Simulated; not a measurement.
# TiPbO3: equation of state

An exercise on one series of results from a longer session: the logs are not shown, and one member is left open.

Method: DFT PBEsol, scalar-relativistic.

## The starting structure

It takes space group P4mm (No. 99, tetragonal). The conventional cell has a = 3.899 Å, b = 3.899 Å, c = 4.150 Å, α = 90.00°, β = 90.00°, γ = 90.00°. Ti (site symmetry 4mm) has 5 O at 1.76 to 1.98 Å as nearest neighbours. Pb (site symmetry 4mm) has 8 O at 2.52 to 2.80 Å as nearest neighbours. O (site symmetry 4mm) has 1 Ti at 1.76 Å as nearest neighbours. O (site symmetry 2mm) has 2 Ti at 1.98 Å and 2 Pb at 2.52 Å as nearest neighbours.

As a file:

```cif
data_structure
_symmetry_space_group_name_H-M 'P4mm'
_symmetry_Int_Tables_number 99
_cell_length_a 3.8992
_cell_length_b 3.8992
_cell_length_c 4.1499
_cell_angle_alpha 90.000
_cell_angle_beta 90.000
_cell_angle_gamma 90.000
_cell_volume 63.09
loop_
_atom_site_label
_atom_site_type_symbol
_atom_site_symmetry_multiplicity
_atom_site_Wyckoff_symbol
_atom_site_fract_x
_atom_site_fract_y
_atom_site_fract_z
_atom_site_occupancy
Ti1 Ti 1 b 0.50000 0.50000 0.53820 1
Pb1 Pb 1 a 0.00000 0.00000 0.00000 1
O1 O 1 b 0.50000 0.50000 0.11300 1
O2 O 2 c 0.50000 0.00000 0.61500 1
```

The file gives the conventional cell by its symmetry; the runs use the cell typed in the input.

Atoms are numbered in the order of the input: Ti1, Pb2, O3, O4, O5.

The first run:

The input, input.yaml:

```yaml
crystal:
  lattice:
    - [3.8465016481, 0.0, 0.0]
    - [0.0, 3.8465016481, 0.0]
    - [0.0, 0.0, 4.0938133949]
  atoms:
    - { symbol: Ti, position: [0.5, 0.5, 0.5382] }
    - { symbol: Pb, position: [0.0, 0.0, 0.0] }
    - { symbol: O, position: [0.5, 0.5, 0.113] }
    - { symbol: O, position: [0.5, 0.0, 0.615] }
    - { symbol: O, position: [0.0, 0.5, 0.615] }
kpoints:
  mp_grid: { grid: [9, 9, 8] }
  band_path:
    path:
      - [0.0, 0.0, 0.0]
      - [0.0, 0.5, 0.0]
      - [0.5, 0.5, 0.0]
      - [0.0, 0.0, 0.0]
      - [0.0, 0.0, 0.5]
      - [0.0, 0.5, 0.5]
      - [0.5, 0.5, 0.5]
      - [0.0, 0.0, 0.5]
      - [0.0, 0.5, 0.0]
    npoints: 5
scf:
  occupations: { method: fermi_dirac, width: 0.03 }
hamiltonian:
  xc: pbesol
  pseudopotentials: { kind: all_electron, lapw: { basis_error: 0.0005 } }
output:
  forces: true
  stress: true
  eigenvalues: true
```

On the command line:

```sh
> dft run input.yaml --threads 2 --pin off --max-ram 8192MiB --backend cpu --events-out ev --progress --plain --runs-dir out
```

Steps of the session up to this table: Volume × 0.96, LAPW; Volume × 0.96, PAW; Volume × 0.96, crystal datasets; Volume × 0.99, LAPW; Volume × 0.99, PAW; Volume × 0.99, crystal datasets; Volume × 1.02, LAPW; Volume × 1.02, PAW; Volume × 1.02, crystal datasets; Volume × 1.06, LAPW; Volume × 1.06, PAW; Volume × 1.06, crystal datasets.

One of the session's tables, all rows but one given; the rest of the session is left out.

It belongs to the step «Fits». 

```
          method  volume (Å³/atom)  gap on the k mesh (eV)  largest force (eV/Å)
            LAPW            12.114                    1.78                 0.836
            LAPW            12.493                    1.82                 0.329
            LAPW            12.871                    1.85                 0.175
            LAPW            13.376                    1.87                 0.674
             PAW            12.114                    1.78                 0.850
             PAW            12.493                    1.82                 0.340
             PAW            12.871                    1.85                 0.177
             PAW            13.376                    1.88                 0.666
crystal datasets            12.114                       ?                     ?
crystal datasets            12.493                    1.82                 0.329
crystal datasets            12.871                    1.85                 0.175
crystal datasets            13.376                    1.87                 0.674
```

Q: Estimate the row for crystal datasets, 12.114 from the others.

The run gave: gap on the k mesh (eV): 1.78; largest force (eV/Å): 0.837.

Limits of these values: Warnings in the runs' records: gradients without spin orbit, crystal datasets made.

Cost: 12 timed runs behind this (inputs of 5 atoms) took 8.1 s to 4.8 min of wall time each (median 47 s), on 2 threads of Arm Neoverse V1. The hosts were shared, so the times are rough. The program was a development build.
